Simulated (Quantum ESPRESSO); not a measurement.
InPt under changes of volume

One of the cells (18.774 Å³/atom); the others are scaled copies at fixed shape and fractional positions:

```
CELL_PARAMETERS angstrom
1.58244 0.91362 4.32863
-1.58244 0.91362 4.32863
0.00000 -1.82725 4.32863
ATOMIC_POSITIONS crystal
Pt 0.00000 0.00000 0.00000
In 0.50000 0.50000 0.50000
```

The cell comes from a database or a generator and needn't be the stable form of this composition.

```yaml
Program: Quantum ESPRESSO 7.5
Functional: PBE
Potentials_or_basis: SSSP 1.3 efficiency PBE
Cutoff: 748 eV
Density_cutoff: 5987 eV
k_mesh: 10 × 10 × 10
Occupations: fermi-dirac, width 0.05 eV
Spin: no spin polarisation
```

```csv
volume (Å³/atom),energy over the lowest point (meV/atom),pressure (GPa)
17.648,28.40,9.0
18.023,11.39,5.4
18.399,?,?
18.774,0.00,-0.5
19.150,3.84,-2.9
19.525,13.00,-5.0
19.901,26.81,-6.9
```

What does the run at 18.399 Å³/atom give?

Energy over the lowest point 2.24 meV/atom; pressure 2.3 GPa.

Worked out: A Birch-Murnaghan fit of order 3 (a polynomial in V^(-2/3)) to the other rows has its minimum at 18.72 Å³/atom with B0 = V·E''(V) = 131 GPa and B' = 5.6 at fixed shape and positions, which overstates the stiffness. It gives 2.23 meV/atom at 18.399 Å³/atom, against the run's 2.24, and -dE/dV = 2.4 GPa, against 2.3.

Energies are extrapolated to zero smearing.

Cost: 7 timed runs behind this (PBE single point; inputs of 2 atoms) took 1.8 to 2.1 min of wall time each (median 1.9 min), on one thread of Intel Xeon Platinum 8488C (Sapphire Rapids). Launch command: `OMP_NUM_THREADS=1 pw.x -in pw.in > pw.out`. The hosts were shared with other jobs, which can slow a run.
